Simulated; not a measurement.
MgNi3C:

```xyz
5
Lattice="3.8089 0.0000 0.0000 0.0000 3.8089 0.0000 0.0000 0.0000 3.8089" Properties=species:S:1:pos:R:3 pbc="T T T"
Ni    1.9044    1.9044    0.0000
Ni    1.9044    0.0000    1.9044
Ni    0.0000    1.9044    1.9044
Mg    0.0000    0.0000    0.0000
C     1.9044    1.9044    1.9044
```

Base run:

| Item | Value |
| --- | --- |
| Program | unnamed code |
| Functional | LDA |
| Potentials or basis | built-in PAW |
| Cutoff | 420 eV (not typed: the program's choice for these potentials) |
| k mesh | 7 × 7 × 7 |
| Occupations | fermi-dirac, width 0.05 eV |
| Spin | collinear spin, ferromagnetic start |
| Starting moments | [1.0, 1.0, 1.0, 0.0, 0.0] μB |

Its results: band gap on the k mesh none (metal or under the smearing width); pressure -11.1 GPa; net moment 0.00 μB per cell.

The run is repeated on the same cell with these changes: functional from LDA to PBEsol. What comes out?

Band gap on the k mesh none (metal or under the smearing width); pressure -5.3 GPa; net moment 0.00 μB per cell.

PBEsol binds less tightly than LDA, so the same cell stands under more pressure.

Caveats: the PAW data sets come from PBE, with cores solved anew for the run's functional, which leaves a small shift of forces and pressure; the starting moments weren't kept.

Wall time of the runs with 5 atoms in the input: LDA band structure, 9.8 s on 2 threads of Intel Xeon Platinum 8488C (Sapphire Rapids); PBEsol band structure, 11 s on 2 threads of AMD EPYC 7R43 (Zen 3). Each time covers all that its run computed. The hosts were shared, and the program was a development build.
